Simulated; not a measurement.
NaHF₂ (started from an entry of an open crystallographic database) with hydrogen sites as listed was relaxed with 3 functionals in a PAW code, cell and atoms free, the symmetry of the start kept (meshes: PBE-D3(BJ) 8×8×8, r2SCAN+rVV10 8×8×8, PBE-D4 8×8×8). (Simulation; spin polarisation is off.)

The r2SCAN+rVV10 result:
```xyz
4
Lattice="1.6977 0.9802 4.5692 -1.6977 0.9802 4.5692 0.0000 -1.9604 4.5692" Properties=species:S:1:pos:R:3 pbc="T T T"
Na    0.0000    0.0000    0.0000
H     0.0000    0.0000    6.8539
F     0.0000    0.0000    5.7194
F     0.0000    0.0000    7.9883
```

Space group R-3m (No. 166), trigonal; conventional cell a = 3.395 Å, c = 13.708 Å, 11.41 Å³ an atom. Around Na lie 6 F at 2.27 Å; around H lie 2 F at 1.13 Å; around F lie 1 H at 1.13 Å and 3 Na at 2.27 Å.

Q: Order the functionals by the relaxed volume, smallest first.
A. PBE-D4
B. PBE-D3(BJ)
C. r2SCAN+rVV10

A: C (11.41 Å³/atom), B (12.04 Å³/atom), A (12.27 Å³/atom).

Q: What lattice does PBE-D3(BJ) give?

A: a = 3.474 Å, c = 13.826 Å; the volume differs by +5.6 % from r2SCAN+rVV10's. Na has 6 F at 2.32 Å; H has 2 F at 1.14 Å; F has 1 H at 1.14 Å and 3 Na at 2.32 Å.

Q: How does the cell change with PBE-D4?

A: a = 3.503 Å, c = 13.852 Å; the volume differs by +7.5 % from r2SCAN+rVV10's. Na is surrounded by 6 F at 2.33 Å; H is surrounded by 2 F at 1.15 Å; F is surrounded by 1 H at 1.15 Å and 3 Na at 2.33 Å.

Wall-clock times with 4 atoms in the input: PBE band structure, 4.1 s; PBE-D3(BJ) relaxation, 12 s; PBE-D4 relaxation, 22 s; r2SCAN+rVV10 relaxation, 68 s. They ran on 2 threads (processor not recorded). Launch command: `dft run input.yaml --threads 2 --pin off --max-ram 2211MiB --backend cpu --events-out ev --progress --plain --runs-dir out`. Each time covers all that its run computed. The program was a development build.
